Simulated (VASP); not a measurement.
Here is a VASP 6.6.1 calculation.

INCAR

```
SYSTEM = ZrOs
  PREC = Accurate
  ENCUT = 520
  EDIFF = 1E-6
  ISMEAR = 0
  SIGMA = 0.1
  LREAL = .False.
  LASPH = .True.
  NELM = 100
  ALGO = Fast
  ISIF = 2
  LWAVE = .False.
  LCHARG = .False.
  GGA = PE
  NBANDS = 17
```

The input KPOINTS:

```
Automatic mesh
0
Gamma
  14 14 14
  0 0 0
```

The input POSCAR:

```
ZrOs
1.0
    3.2490742246      0.0000000000      0.0000000000
    0.0000000000      3.2490742246      0.0000000000
    0.0000000000      0.0000000000      3.2490742246
Zr Os
1 1
Direct
    0.5000000000      0.5000000000      0.5000000000
    0.0000000000      0.0000000000      0.0000000000
```

Potentials or basis: VASP PAW PBE potentials, release 64 (Zr_sv, Os).

The run is started by

```bash
$ cat potpaw_PBE.64/Zr_sv/POTCAR potpaw_PBE.64/Os/POTCAR > POTCAR
$ mpirun -np 1 vasp_std > vasp.out
```

Problem. What does it give for the band gap on the k mesh?

Solution. None (metal or under the smearing width).

Problem. Estimate the pressure.

Solution. 6.8 GPa.

The run has no spin-orbit coupling, so splittings on Os are missing.

Timing: the PBE single point behind this (2 atoms in its input) took 46 s (wall time) on one MPI rank of Intel Xeon Platinum 8259CL (Skylake/Cascade Lake). The host was shared, so the time is rough.
